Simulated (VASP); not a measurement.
SrSi3Au:

```
CELL_PARAMETERS angstrom
-2.21381 2.21381 4.95485
2.21381 -2.21381 4.95485
2.21381 2.21381 -4.95485
ATOMIC_POSITIONS crystal
Au 0.63324 0.63324 0.00000
Sr 0.99907 0.99907 0.00000
Si 0.75583 0.25583 0.50000
Si 0.25583 0.75583 0.50000
Si 0.37854 0.37854 0.00000
```

The cell is a database's computed one.

* Program: VASP 6.6.1
* Task: relaxation of cell and atoms
* Functional: RPBE
* Potentials or basis: VASP PAW PBE potentials, release 64 (Au, Sr_sv, Si)
* Cutoff: 600 eV
* k mesh: 9 × 9 × 9
* Occupations: fermi-dirac, width 0.05 eV
* Spin: no spin polarisation

At the start: pressure 3.2 GPa; volume 19.43 Å³/atom.

**Question.** How do energy, volume and symmetry change on relaxing?

**Answer.** Over 14 steps the energy falls by 7.8 meV/atom and the volume is 20.17 Å³/atom (+3.8 %); space group I4mm (No. 107, to 0.05 Å).

The path:
| step | energy change (eV) | largest force (eV/Å) | pressure (GPa) | volume (Å³) |
| --- | --- | --- | --- | --- |
| 1 | 0.0000 | 0.1190 | 3.24 | 97.13 |
| 2 | -0.0293 | 0.0553 | -1.40 | 102.77 |
| 3 | -0.0374 | 0.0265 | -0.01 | 100.90 |
| 4 | -0.0374 | 0.0273 | -0.07 | 100.98 |
| 5 | -0.0382 | 0.0201 | -0.07 | 100.98 |
| 6 | -0.0385 | 0.0447 | -0.05 | 100.98 |
| 7 | -0.0387 | 0.0326 | 0.01 | 100.87 |
| 8 | -0.0388 | 0.0183 | 0.09 | 100.75 |
| 9 | -0.0388 | 0.0129 | -0.03 | 100.89 |
| 10 | -0.0388 | 0.0092 | -0.01 | 100.86 |
| 11 | -0.0388 | 0.0075 | 0.01 | 100.85 |
| 12 | -0.0388 | 0.0084 | 0.01 | 100.85 |
| 13 | -0.0388 | 0.0088 | 0.01 | 100.85 |
| 14 | -0.0388 | 0.0025 | 0.00 | 100.87 |

Final structure:
```
CELL_PARAMETERS angstrom
-2.23222 2.23222 5.06082
2.23222 -2.23222 5.06082
2.23222 2.23222 -5.06082
ATOMIC_POSITIONS crystal
Au 0.63214 0.63214 0.00000
Sr 0.99952 0.99952 0.00000
Si 0.75606 0.25606 0.50000
Si 0.25606 0.75606 0.50000
Si 0.37872 0.37872 0.00000
```

Caveat: the PAW data sets were made with another functional, which shifts forces and pressure a little.

Time and hardware: the RPBE cell relaxation behind this (5 atoms in its input) took 22 min (wall time) on one MPI rank of Intel Xeon Platinum 8259CL (Skylake/Cascade Lake). Command: `mpirun -np 1 vasp_std > vasp.out`. The host was shared with other jobs, which can slow a run.
